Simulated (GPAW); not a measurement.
RuN: single point with PBE

The system is RuN.

```
Ru N
1.0
     0.00000    2.28214    2.28214
     2.28214    0.00000    2.28214
     2.28214    2.28214    0.00000
Ru N
1 1
Direct
  0.00000 0.00000 0.00000
  0.25000 0.25000 0.25000
```

The cell comes from a database or a generator and needn't be the stable form of this composition.

```
Program             : GPAW 26.7.0
Task                : single point
Functional          : PBE
Potentials or basis : GPAW PAW data sets (gpaw-data 1.2.1)
Cutoff              : 800 eV
Basis               : pw
k mesh              : 10 × 10 × 10
Occupations         : fermi-dirac, width 0.05 eV
Spin                : no spin polarisation
Maxiter             : 150
```

```
Pressure               : -3.8 GPa
Band gap on the k mesh : none (metal or under the smearing width)
```

Levels at points of the mesh, in eV from the Fermi level:
| k point | band 6 | band 7 | band 8 | band 9 | band 10 | band 11 | band 12 | band 13 | band 14 | band 15 |
| --- | --- | --- | --- | --- | --- | --- | --- | --- | --- | --- |
| (0.00, 0.00, 0.00) | -6.84 | -6.84 | -6.84 | -1.59 | -1.59 | 1.31 | 4.36 | 4.36 | 4.36 | 14.84 |
| (0.50, 0.50, 0.00) | -7.64 | -4.60 | -4.60 | -2.63 | -0.62 | 0.29 | 0.71 | 0.71 | 8.86 | 11.61 |
| (0.50, 0.50, 0.50) | -6.26 | -6.20 | -6.20 | -1.10 | -1.10 | -0.69 | 2.62 | 2.62 | 6.46 | 8.93 |

It took 30 s on 1 thread of Arm Neoverse V1 (shared host), peak memory 0.2 GiB.
